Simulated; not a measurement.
Crystal: ScF3.

```xyz
4
Lattice="4.0125 0.0000 0.0000 0.0000 4.0125 0.0000 0.0000 0.0000 4.0125" Properties=species:S:1:pos:R:3 pbc="T T T"
Sc    0.0000    0.0000    0.0000
F     0.0000    0.0000    2.0062
F     0.0000    2.0062    0.0000
F     2.0062    0.0000    0.0000
```

Program: an electronic-structure code. Alike in all runs: task band structure; potentials or basis built-in PAW; no spin polarisation; cell as given; k mesh 4 × 4 × 4; smearing fermi-dirac 0.05 eV.

Order these runs on this cell by their band gap on the k mesh, lowest first.
A. level r2SCAN0; cutoff (eV) 500
B. level r2SCAN50; cutoff (eV) 500
C. level HF; cutoff (eV) 420

A (10.19 eV), B (13.45 eV), C (19.04 eV).

Time and hardware: 3 timed runs behind this took 4.9 to 6.5 min of wall time each, on 2 threads of Intel Xeon at 2.5 GHz (Skylake/Cascade Lake). Shared hosts; development build.
